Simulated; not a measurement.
Runs of the program on ZnF2. Symmetry: P4_2/mnm, No. 136, tetragonal system. Conventional cell: a = 4.705 Å, b = 4.705 Å, c = 3.134 Å, α = 90.00°, β = 90.00°, γ = 90.00°. Zn (site symmetry mmm) is surrounded by 6 F at 2.01 to 2.05 Å. Around F (site symmetry m2m) lie 3 Zn at 2.01 to 2.05 Å.

| level | gap on the mesh (eV) | pressure (GPa) | largest force (eV/Å) |
| --- | --- | --- | --- |
| PBE | 3.58 | 5.8 | (c) |
| r2SCAN | 4.28 | -0.5 | 0.05 |
| LDA | 3.35 | (d) | 0.11 |
| PBEsol | (b) | 0.1 | (a) |

Alike in all rows: task band structure; potentials or basis all-electron LAPW, scalar-relativistic; no spin polarisation; cell as given; k mesh 6 × 6 × 9; cutoff (eV) 390; smearing fermi-dirac 0.05 eV; basis error allowed 0.002 eV/atom.

**Question.** Fill in the values left out.

**Answer.** (a) 0.07; (b) 3.43; (c) 0.02; (d) -5.8.

Timing: 4 timed runs behind this (inputs of 6 atoms) needed 29 to 34 s of wall time each, on 4 threads of Arm Neoverse V1. The hosts were shared with other jobs. The program was a development build.
